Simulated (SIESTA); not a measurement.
MgZnO2: equation of state with PBEsol

MgZnO2:

```
Zn Mg O
1.0
     1.52181    0.87862    4.94647
    -1.52181    0.87862    4.94647
     0.00000   -1.75724    4.94647
Zn Mg O
1 1 2
Cartesian
  0.0000 0.0000 7.4197
  0.0000 0.0000 0.0000
  0.0000 0.0000 11.0863
  0.0000 0.0000 3.7531
```

The cell comes from a database or a generator and needn't be the stable form of this composition.

```
Program             : SIESTA 5.4.2
Task                : equation of state
Functional          : PBEsol
Potentials or basis : PseudoDojo 0.4 standard (PBEsol files)
Basis               : DZP (energy shift 0.003 Ry; two zetas on semicore shells)
Grid cutoff         : 800 Ry
Energy shift        : 0.003 Ry
k mesh              : 10 × 10 × 10
Occupations         : fermi-dirac, width 0.05 eV
Spin                : no spin polarisation
```

| Property | Result |
| --- | --- |
| Equilibrium volume | 9.63 Å³/atom |
| Bulk modulus at fixed shape and positions | 173 GPa |
| Pressure derivative of the bulk modulus | 4.0 (rough: it moves with the points fitted) |

Energy against volume, from the lowest point:
| volume (Å³/atom) | energy (meV/atom) |
| --- | --- |
| 9.326 | 5.11 |
| 9.524 | 0.36 |
| 9.722 | 0.00 |
| 9.921 | 3.89 |
| 10.119 | 11.83 |
| 10.318 | 23.18 |
| 10.516 | 37.38 |

All runs of the series together: 21 min on 1 thread of Arm Neoverse V1, with other jobs on the host.

Caveat: short orbitals over semicore shells can move pressures by several GPa; the cell was scaled at fixed shape and fractional positions, which overstates the stiffness of a crystal with free parameters, most of all of layers and chains; the basis of atomic orbitals isn't converged, which shifts pressures, moduli and gaps.
